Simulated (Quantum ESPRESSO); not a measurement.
# TaAu in Quantum ESPRESSO: further runs

The runs below take TaAu through work function, with PBE.

Everything below comes from runs of Quantum ESPRESSO 7.5. Logs are shortened: lines on timing, memory, paths and dates and some standing lists are left out, and cuts for length are marked.

## 1. The structure

The cell holds a slab with vacuum, 6 atoms: a = 2.914 Å, b = 2.914 Å, c = 25.247 Å, α = 90.00°, β = 90.00°, γ = 90.00°.

## 2. Work function, PBE

Input file pw.in:

```
&CONTROL
  calculation = 'scf'
  prefix = 'pwscf'
  outdir = './tmp'
  pseudo_dir = './pseudo'
  tprnfor = .true.
  disk_io = 'low'
  tefield = .true.
  dipfield = .true.
/
&SYSTEM
  ibrav = 0
  celldm(1) = 8
  nat = 6
  ntyp = 2
  ecutwfc = 76
  nbnd = 62
  occupations = 'smearing'
  smearing = 'fd'
  degauss = 0.00073499
  edir = 3
  emaxpos = 0.9802
  eopreg = 0.0396
  eamp = 0
/
&ELECTRONS
  conv_thr = 6d-09
  electron_maxstep = 150
  mixing_beta = 0.3
  mixing_mode = 'local-TF'
/
ATOMIC_SPECIES
Ta   180.9479 Ta.upf
Au   196.9666 Au.upf
CELL_PARAMETERS alat
  0.6882483976937   0.0000000000000   0.0000000000000
  0.0000000000000   0.6882483976937   0.0000000000000
  0.0000000000000   0.0000000000000   5.9636546793367
ATOMIC_POSITIONS crystal
Ta     0.5000000000    0.5000000000    0.2970692196
Au     0.0000000000    0.0000000000    0.3782415318
Ta     0.5000000000    0.5000000000    0.4594138439
Au     0.0000000000    0.0000000000    0.5405861561
Ta     0.5000000000    0.5000000000    0.6217584682
Au     0.0000000000    0.0000000000    0.7029307804
K_POINTS automatic
7 7 1 0 0 0
```

Input file pp_density.in:

```
&INPUTPP
  prefix = 'pwscf'
  outdir = './tmp'
  filplot = 'density.dat'
  plot_num = 0
/
&PLOT
  nfile = 1
  filepp(1) = 'density.dat'
  iflag = 3
  output_format = 6
  fileout = 'density.cube'
/
```

Input file pp_potential.in:

```
&INPUTPP
  prefix = 'pwscf'
  outdir = './tmp'
  filplot = 'potential.dat'
  plot_num = 11
/
&PLOT
  nfile = 1
  filepp(1) = 'potential.dat'
  iflag = 3
  output_format = 6
  fileout = 'potential.cube'
/
```

Input file pp_elf.in:

```
&INPUTPP
  prefix = 'pwscf'
  outdir = './tmp'
  filplot = 'elf.dat'
  plot_num = 8
/
&PLOT
  nfile = 1
  filepp(1) = 'elf.dat'
  iflag = 3
  output_format = 6
  fileout = 'elf.cube'
/
```

Potentials or basis: PseudoDojo 0.4.1 SR PBE standard.

On the command line:

```sh
> OMP_NUM_THREADS=1 mpirun -n 2 pw.x -nk 2 -in pw.in > pw.out
> OMP_NUM_THREADS=1 mpirun -n 1 pp.x -in pp_density.in > pp_density.out
> OMP_NUM_THREADS=1 mpirun -n 1 pp.x -in pp_potential.in > pp_potential.out
> OMP_NUM_THREADS=1 mpirun -n 1 pp.x -in pp_elf.in > pp_elf.out
```

pw.out:

```text
This program is part of the open-source Quantum ESPRESSO suite
     for quantum simulation of materials; please cite
         "P. Giannozzi et al., J. Phys.:Condens. Matter 21 395502 (2009);
         "P. Giannozzi et al., J. Phys.:Condens. Matter 29 465901 (2017);
         "P. Giannozzi et al., J. Chem. Phys. 152 154105 (2020);
     in publications or presentations arising from this work. More details at

     Presently no symmetry can be used with electric field

     K-points division:     npool     =       2
     Subspace diagonalization in iterative solution of the eigenvalue problem:
     a serial algorithm will be used

     G-vector sticks info
     --------------------
     sticks:   dense  smooth     PW     G-vecs:    dense   smooth      PW
     Sum         741     741    213               129589   129589   20331

     Using Slab Decomposition

     bravais-lattice index     =            0
     lattice parameter (alat)  =       8.0000  a.u.
     unit-cell volume          =    1446.3482 (a.u.)^3
     number of atoms/cell      =            6
     number of atomic types    =            2
     number of electrons       =        96.00
     number of Kohn-Sham states=           62
     kinetic-energy cutoff     =      76.0000  Ry
     charge density cutoff     =     304.0000  Ry
     scf convergence threshold =      6.0E-09
     mixing beta               =       0.3000
     number of iterations used =            8  local-TF  mixing
     Exchange-correlation= PBE
                           (   1   4   3   4   0   0   0)

     celldm(1)=   8.000000  celldm(2)=   0.000000  celldm(3)=   0.000000
     celldm(4)=   0.000000  celldm(5)=   0.000000  celldm(6)=   0.000000

     crystal axes: (cart. coord. in units of alat)
               a(1) = (   0.688248   0.000000   0.000000 )
               a(2) = (   0.000000   0.688248   0.000000 )
               a(3) = (   0.000000   0.000000   5.963655 )

     reciprocal axes: (cart. coord. in units 2 pi/alat)
               b(1) = (  1.452964  0.000000  0.000000 )
               b(2) = (  0.000000  1.452964  0.000000 )
               b(3) = (  0.000000  0.000000  0.167682 )

     PseudoPot. # 1 for Ta read from file:
     Ta.upf
     Pseudo is Norm-conserving + core correction, Zval = 13.0
     Generated using ONCVPSP code by D. R. Hamann
     Using radial grid of 1450 points,  8 beta functions with:
                l(1) =   0
                l(2) =   0
                l(3) =   1
                l(4) =   1
                l(5) =   2
                l(6) =   2
                l(7) =   3
                l(8) =   3

     PseudoPot. # 2 for Au read from file:
     Au.upf
     Pseudo is Norm-conserving + core correction, Zval = 19.0
     Generated using ONCVPSP code by D. R. Hamann
     Using radial grid of 1356 points,  7 beta functions with:
                l(1) =   0
                l(2) =   0
                l(3) =   1
                l(4) =   1
                l(5) =   2
                l(6) =   2
                l(7) =   3

     atomic species   valence    mass     pseudopotential
     Ta               13.00   180.94790     Ta( 1.00)
     Au               19.00   196.96660     Au( 1.00)

     No symmetry found

   Cartesian axes

     site n.     atom                  positions (alat units)
         1        Ta     tau(   1) = (   0.3441242   0.3441242   1.7716182  )
         2        Au     tau(   2) = (   0.0000000   0.0000000   2.2557019  )
         3        Ta     tau(   3) = (   0.3441242   0.3441242   2.7397855  )
         4        Au     tau(   4) = (   0.0000000   0.0000000   3.2238692  )
         5        Ta     tau(   5) = (   0.3441242   0.3441242   3.7079528  )
         6        Au     tau(   6) = (   0.0000000   0.0000000   4.1920364  )

     number of k points=    25  Fermi-Dirac smearing, width (Ry)=  0.0007
                       cart. coord. in units 2pi/alat
        k(    1) = (   0.0000000   0.0000000   0.0000000), wk =   0.0408163
        k(    2) = (   0.0000000   0.2075663   0.0000000), wk =   0.0816327
        k(    3) = (   0.0000000   0.4151325   0.0000000), wk =   0.0816327
        k(    4) = (   0.0000000   0.6226988   0.0000000), wk =   0.0816327
        k(    5) = (   0.2075663   0.0000000   0.0000000), wk =   0.0816327
        k(    6) = (   0.2075663   0.2075663   0.0000000), wk =   0.0816327
[... 17 lines left out ...]
        k(   24) = (   0.6226988  -0.4151325   0.0000000), wk =   0.0816327
        k(   25) = (   0.6226988  -0.2075663   0.0000000), wk =   0.0816327

     Dense  grid:   129589 G-vectors     FFT dimensions: (  32,  32, 270)

     Initial potential from superposition of free atoms

     starting charge      95.9969, renormalised to      96.0000

     negative rho (up, down):  8.545E-06 0.000E+00

     Adding external electric field

     Computed dipole along edir(3) :
        Dipole               -0.0058 Ry au,         -0.0147 Debye
        Dipole field         -0.0001 Ry au,

        Potential amp.        0.0046 Ry
        Total length         45.8200 bohr

     Starting wfcs are   60 randomized atomic wfcs +    2 random wfcs

     Self-consistent Calculation

     iteration #  1     ecut=    76.00 Ry     beta= 0.30
     Davidson diagonalization with overlap
     ethr =  1.00E-02,  avg # of iterations =  4.4

     negative rho (up, down):  1.492E-05 0.000E+00

     Adding external electric field

     Computed dipole along edir(3) :
        Dipole                0.0059 Ry au,          0.0149 Debye
        Dipole field          0.0001 Ry au,
[... 423 lines left out ...]
     Computed dipole along edir(3) :
        Dipole                0.0184 Ry au,          0.0468 Debye
        Dipole field          0.0002 Ry au,

        Potential amp.       -0.0147 Ry
        Total length         45.8200 bohr

     End of self-consistent calculation

          k = 0.0000 0.0000 0.0000 ( 16253 PWs)   bands (ev):

   -98.7453 -98.7362 -98.3841 -60.6639 -60.4657 -60.4333 -50.1300 -50.1042
   -49.9897 -49.9897 -49.9857 -49.9857 -49.7326 -49.6651 -49.6651 -27.3114
   -27.1685 -27.1173 -26.7051 -26.7051 -26.4574 -26.4574 -26.4382 -26.4382
    -1.6979  -0.9021   0.1145   0.9442   1.0800   1.2200   1.2889   1.5601
     1.7208   3.2253   3.2253   3.3859   3.3859   3.5834   3.8538   3.8538
     4.2563   4.2824   4.6347   5.1361   5.5152   5.7949   6.0904   6.6302
     7.4700   8.1535   8.5923   9.0294   9.8696   9.8696  10.4552  10.4552
    11.1362  11.1362  11.9019  12.1172  12.2355  12.3735
[... 256 lines left out ...]
   -98.7415 -98.7324 -98.3803 -60.6192 -60.4219 -60.3887 -50.1201 -50.0944
   -50.0849 -50.0808 -50.0011 -49.9971 -49.7601 -49.7229 -49.6766 -27.3279
   -27.2249 -27.0865 -27.0793 -27.0476 -27.0325 -26.7748 -26.5269 -26.5071
     1.0811   1.1753   1.4052   1.5053   1.9283   2.0975   2.2763   2.4378
     2.5340   2.6408   2.9189   2.9742   3.0404   3.1941   3.6552   4.3552
     4.8412   5.5834   6.1812   6.3115   6.5462   6.8963   7.2567   7.4238
     7.4543   7.6025   7.6364   9.2584   9.4983  10.0677  10.6241  10.6680
    10.8531  11.2224  11.8397  12.6468  13.7541  14.2155

     the Fermi energy is     7.6287 ev

!    total energy              =   -1279.67902889 Ry
     estimated scf accuracy    <          9.6E-11 Ry
     smearing contrib. (-TS)   =      -0.00029448 Ry
     internal energy E=F+TS    =   -1279.67873441 Ry

     The total energy is F=E-TS. E is the sum of the following terms:
     one-electron contribution =   -8473.46890665 Ry
     hartree contribution      =    4243.59732906 Ry
     xc contribution           =    -244.79046482 Ry
     ewald contribution        =    3194.98330505 Ry
     electric field correction =       0.00000294 Ry

     convergence has been achieved in  27 iterations

     Forces acting on atoms (cartesian axes, Ry/au):

     atom    1 type  1   force =     0.00000000    0.00000000   -0.00054391
     atom    2 type  2   force =    -0.00000000   -0.00000000   -0.00188433
     atom    3 type  1   force =    -0.00000000    0.00000000   -0.00267132
     atom    4 type  2   force =     0.00000000   -0.00000000    0.00675099
     atom    5 type  1   force =     0.00000000    0.00000000    0.01089673
     atom    6 type  2   force =     0.00000000    0.00000000   -0.01254815

     Total force =     0.018242     Total SCF correction =     0.000096

=------------------------------------------------------------------------------=
   JOB DONE.
=------------------------------------------------------------------------------=
```

pp_density.out:

```text
This program is part of the open-source Quantum ESPRESSO suite
     for quantum simulation of materials; please cite
         "P. Giannozzi et al., J. Phys.:Condens. Matter 21 395502 (2009);
         "P. Giannozzi et al., J. Phys.:Condens. Matter 29 465901 (2017);
         "P. Giannozzi et al., J. Chem. Phys. 152 154105 (2020);
     in publications or presentations arising from this work. More details at

     IMPORTANT: XC functional enforced from input :
     Exchange-correlation= PBE
                           (   1   4   3   4   0   0   0)
     Any further DFT definition will be discarded
     Please, verify this is what you really want

     G-vector sticks info
     --------------------
     sticks:   dense  smooth     PW     G-vecs:    dense   smooth      PW
     Sum         741     741    213               129589   129589   20331

     Using Slab Decomposition

     Adding external electric field

     Computed dipole along edir(3) :
        Dipole                0.0184 Ry au,          0.0468 Debye
        Dipole field          0.0002 Ry au,

        Potential amp.       -0.0147 Ry
        Total length         45.8200 bohr

     Calling punch_plot, plot_num =   0
     Writing data to file  density.dat
     Reading data from file  density.dat

     Writing data to be plotted to file density.cube
     Plot Type: 3D                     Output format: Gaussian cube

=------------------------------------------------------------------------------=
   JOB DONE.
=------------------------------------------------------------------------------=
```

It took 8 min on 2 MPI ranks of AMD EPYC 7R43 (Zen 3), shared host; peak memory 0.86 GiB.

What came out:

- Free energy: -17410.9202 eV
- Largest force: 0.323 eV/Å
- Band gap on the k mesh: none (metal or under the smearing width)
- Dipole across the slab: 0.05 D
- Work function of the upper face: 4.41 eV
- Work function of the lower face: 4.62 eV

Forces in eV/Å, atoms in the order of the input:
```
Ta   0.000  0.000 -0.014
Au   0.000  0.000 -0.048
Ta   0.000  0.000 -0.069
Au   0.000  0.000  0.174
Ta   0.000  0.000  0.280
Au   0.000  0.000 -0.323
```

Levels at points of the mesh, in eV from the Fermi level:
| k point | band 44 | band 45 | band 46 | band 47 | band 48 | band 49 | band 50 | band 51 | band 52 | band 53 |
| --- | --- | --- | --- | --- | --- | --- | --- | --- | --- | --- |
| (0.00, 0.00, 0.00) | -2.49 | -2.11 | -1.83 | -1.54 | -1.00 | -0.16 | 0.52 | 0.96 | 1.40 | 2.24 |

Caveat: the k mesh is coarse. Spin-orbit coupling is left out, which matters for the levels of Au, Ta.

## 3. Work function, PBE

pw.in, as its differences from that of step 2:

```diff
@@ -19,3 +19,3 @@
   smearing = 'fd'
-  degauss = 0.00073499
+  degauss = 0.00183747
   edir = 3
```

pp_density.in is that of step 2.

pp_potential.in is that of step 2.

pp_elf.in is that of step 2.

Potentials or basis: PseudoDojo 0.4.1 SR PBE standard.

On the command line:

```sh
> OMP_NUM_THREADS=1 mpirun -n 2 pw.x -nk 2 -in pw.in > pw.out
> OMP_NUM_THREADS=1 mpirun -n 1 pp.x -in pp_density.in > pp_density.out
> OMP_NUM_THREADS=1 mpirun -n 1 pp.x -in pp_potential.in > pp_potential.out
> OMP_NUM_THREADS=1 mpirun -n 1 pp.x -in pp_elf.in > pp_elf.out
```

pw.out:

```text
This program is part of the open-source Quantum ESPRESSO suite
     for quantum simulation of materials; please cite
         "P. Giannozzi et al., J. Phys.:Condens. Matter 21 395502 (2009);
         "P. Giannozzi et al., J. Phys.:Condens. Matter 29 465901 (2017);
         "P. Giannozzi et al., J. Chem. Phys. 152 154105 (2020);
     in publications or presentations arising from this work. More details at

     Presently no symmetry can be used with electric field

     K-points division:     npool     =       2
     Subspace diagonalization in iterative solution of the eigenvalue problem:
     a serial algorithm will be used

     G-vector sticks info
     --------------------
     sticks:   dense  smooth     PW     G-vecs:    dense   smooth      PW
     Sum         741     741    213               129589   129589   20331

     Using Slab Decomposition

     bravais-lattice index     =            0
[... 726 lines left out ...]
   -27.2329 -27.1060 -27.1027 -27.0856 -27.0532 -26.7862 -26.5503 -26.5451
     1.0631   1.1578   1.3820   1.4832   1.9162   2.0881   2.2584   2.4134
     2.5151   2.6218   2.9058   2.9461   3.0342   3.1836   3.6477   4.3330
     4.8212   5.5762   6.1605   6.2833   6.5231   6.8821   7.2384   7.4080
     7.4245   7.5729   7.6270   9.2434   9.4848  10.0468  10.6034  10.6509
    10.8316  11.2010  11.8258  12.6340  13.7399  14.1884

     the Fermi energy is     7.6161 ev

!    total energy              =   -1279.67960701 Ry
     estimated scf accuracy    <          2.0E-09 Ry
     smearing contrib. (-TS)   =      -0.00116755 Ry
     internal energy E=F+TS    =   -1279.67843946 Ry

     The total energy is F=E-TS. E is the sum of the following terms:
     one-electron contribution =   -8473.34516226 Ry
     hartree contribution      =    4243.47237630 Ry
     xc contribution           =    -244.78896386 Ry
     ewald contribution        =    3194.98330505 Ry
     electric field correction =       0.00000530 Ry

     convergence has been achieved in  21 iterations

     Forces acting on atoms (cartesian axes, Ry/au):

     atom    1 type  1   force =    -0.00000000   -0.00000000   -0.00090260
     atom    2 type  2   force =     0.00000000   -0.00000000   -0.00199797
     atom    3 type  1   force =    -0.00000000   -0.00000000   -0.00209776
     atom    4 type  2   force =    -0.00000000    0.00000000    0.00631952
     atom    5 type  1   force =    -0.00000000    0.00000000    0.01155683
     atom    6 type  2   force =     0.00000000   -0.00000000   -0.01287802

     Total force =     0.018669     Total SCF correction =     0.000384

=------------------------------------------------------------------------------=
   JOB DONE.
=------------------------------------------------------------------------------=
```

pp_potential.out:

```text
This program is part of the open-source Quantum ESPRESSO suite
     for quantum simulation of materials; please cite
         "P. Giannozzi et al., J. Phys.:Condens. Matter 21 395502 (2009);
         "P. Giannozzi et al., J. Phys.:Condens. Matter 29 465901 (2017);
         "P. Giannozzi et al., J. Chem. Phys. 152 154105 (2020);
     in publications or presentations arising from this work. More details at

[... 33 lines left out ...]
     Writing data to file  potential.dat
     Reading data from file  potential.dat

     Writing data to be plotted to file potential.cube
     Plot Type: 3D                     Output format: Gaussian cube

=------------------------------------------------------------------------------=
   JOB DONE.
=------------------------------------------------------------------------------=
```

It took 8 min on 2 MPI ranks of AMD EPYC 7R43 (Zen 3), shared host; peak memory 0.84 GiB.

What came out:

| Quantity | Value |
| --- | --- |
| Free energy | -17410.9280 eV |
| Largest force | 0.331 eV/Å |
| Band gap on the k mesh | none (metal or under the smearing width) |
| Dipole across the slab | 0.06 D |
| Work function of the upper face | 4.41 eV |
| Work function of the lower face | 4.69 eV |

Forces in eV/Å, atoms in the order of the input:
```
Ta   0.000  0.000 -0.023
Au   0.000  0.000 -0.051
Ta   0.000  0.000 -0.054
Au   0.000  0.000  0.162
Ta   0.000  0.000  0.297
Au   0.000  0.000 -0.331
```

Levels at points of the mesh, in eV from the Fermi level:
```tsv
k point	band 45	band 46	band 47	band 48	band 49	band 50	band 51	band 52
(0.00, 0.00, 0.00)	-2.12	-1.85	-1.56	-1.00	-0.15	0.53	0.96	1.40
```

Caveat: the k mesh is coarse. The run has no spin-orbit coupling, so splittings on Au, Ta are missing.

[end of part 1 of 2]
